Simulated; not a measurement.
This script for a convergence test of the plane-wave cutoff of CdO, space group Fm-3m with the program's Python interface holds a mistake.

The script, `ecut.py`:
```python
import dft as az
from tabulate import tabulate

xtal = (
    az.Lattice.of((0.0, 2.3495, 2.3495), (2.3495, 0.0, 2.3495), (2.3495, 2.3495, 0.0))
    .atom("Cd", (0.0, 0.0, 0.0))
    .atom("O", (0.5, 0.5, 0.5))
)

setup = xtal.calculation().occupations("fixed").kpoints(6, center="gamma").functional("pbe")

rows = []
for value in [250, 300, 350, 400, 450]:
    report = setup.basis(value).run().report
    rows.append((value, report["free_energy_ev"] / len(report["lattice"]["sites"]), report["n_iterations"], report["n_pw"]))

print(tabulate(rows, headers=["cutoff (eV)", "F/atom (eV)", "iterations", "plane waves"], floatfmt=".4f", tablefmt="github"))

for row in rows[:-1]:
    shift = 1000 * (row[1] - rows[-1][1])
    print(f"{row[0]}: {shift:+.2f} meV/atom" + ("  (within 5 meV)" if abs(shift) < 5 else ""))
```

Running `python ecut.py` prints:
```text
DeckWarning: basis.ecutwfc = 250 eV is below the records' recommended 420 eV, and the density's cutoff is lower with it unless basis.ecutrho_ratio is high enough to keep the records' density cutoff: compare with a run at a higher cutoff
RunWarning: iter 1: σ=0 fill of 13 bands saw a band overlap (occupied 13.0475 eV > unoccupied 12.2906 eV) — on an unconverged iterate often a transient of an unconverged empty band; one that stands at the close is told there (band_overlap_at_count); if the [...]
RunWarning: the bands overlap at the fill by count (13 filled at each k-point of a channel): the highest filled level, 12.640542 eV at k-index 3, stands 0.4779 eV over the lowest empty one, 12.162603 eV at k-index 0, so that a fill of the lowest levels lies [...]
DeckWarning: basis.ecutwfc = 300 eV is below the records' recommended 420 eV, and the density's cutoff is lower with it unless basis.ecutrho_ratio is high enough to keep the records' density cutoff: compare with a run at a higher cutoff
DeckWarning: basis.ecutwfc = 350 eV is below the records' recommended 420 eV, and the density's cutoff is lower with it unless basis.ecutrho_ratio is high enough to keep the records' density cutoff: compare with a run at a higher cutoff
DeckWarning: basis.ecutwfc = 400 eV is below the records' recommended 420 eV, and the density's cutoff is lower with it unless basis.ecutrho_ratio is high enough to keep the records' density cutoff: compare with a run at a higher cutoff
|   cutoff (eV) |   F/atom (eV) |   iterations |   plane waves |
|---------------|---------------|--------------|---------------|
|           250 |    -4409.0315 |            7 |           259 |
|           300 |    -4410.4228 |            7 |           331 |
|           350 |    -4410.6629 |            6 |           387 |
|           400 |    -4410.7032 |            6 |           459 |
|           450 |    -4410.7105 |            6 |           537 |
250: +1679.05 meV/atom
300: +287.76 meV/atom
350: +47.65 meV/atom
400: +7.34 meV/atom
```
(Warnings from the package without file and line, shortened, repeats left out.)

The script ran to its end, but the result can't be trusted. Why?

The fault: fixed occupations, though the bands overlap at this level of theory. Mended:

```diff
--- before
+++ after
@@ -9,3 +9,3 @@
 
-setup = xtal.calculation().occupations("fixed").kpoints(6, center="gamma").functional("pbe")
+setup = xtal.calculation().occupations("fermi_dirac", width=0.1).kpoints(6, center="gamma").functional("pbe")
```

The mended script runs so:

Running `python ecut.py` prints:
```text
DeckWarning: basis.ecutwfc = 250 eV is below the records' recommended 420 eV, and the density's cutoff is lower with it unless basis.ecutrho_ratio is high enough to keep the records' density cutoff: compare with a run at a higher cutoff
DeckWarning: basis.ecutwfc = 300 eV is below the records' recommended 420 eV, and the density's cutoff is lower with it unless basis.ecutrho_ratio is high enough to keep the records' density cutoff: compare with a run at a higher cutoff
DeckWarning: basis.ecutwfc = 350 eV is below the records' recommended 420 eV, and the density's cutoff is lower with it unless basis.ecutrho_ratio is high enough to keep the records' density cutoff: compare with a run at a higher cutoff
DeckWarning: basis.ecutwfc = 400 eV is below the records' recommended 420 eV, and the density's cutoff is lower with it unless basis.ecutrho_ratio is high enough to keep the records' density cutoff: compare with a run at a higher cutoff
|   cutoff (eV) |   F/atom (eV) |   iterations |   plane waves |
|---------------|---------------|--------------|---------------|
|           250 |    -4409.0355 |            7 |           259 |
|           300 |    -4410.4268 |            6 |           331 |
|           350 |    -4410.6667 |            6 |           387 |
|           400 |    -4410.7069 |            6 |           459 |
|           450 |    -4410.7143 |            6 |           537 |
250: +1678.77 meV/atom
300: +287.51 meV/atom
350: +47.60 meV/atom
400: +7.33 meV/atom
```
(Warnings from the package without file and line.)

Caveats:
- For a metal this k-point mesh is coarse: on a finer one energies can move by several to tens of meV an atom and pressures by half a GPa or more, differences at one mesh by less.
- The structure is a deposited one; some such entries were measured under pressure or heat, so a shift against it needn't be the functional's error alone.
- Shifts are counted from the last row, which is itself no proven limit.
- Run time: 3.1 s on 1 thread of Arm Neoverse V1 (shared host), peak memory 0.31 GiB.
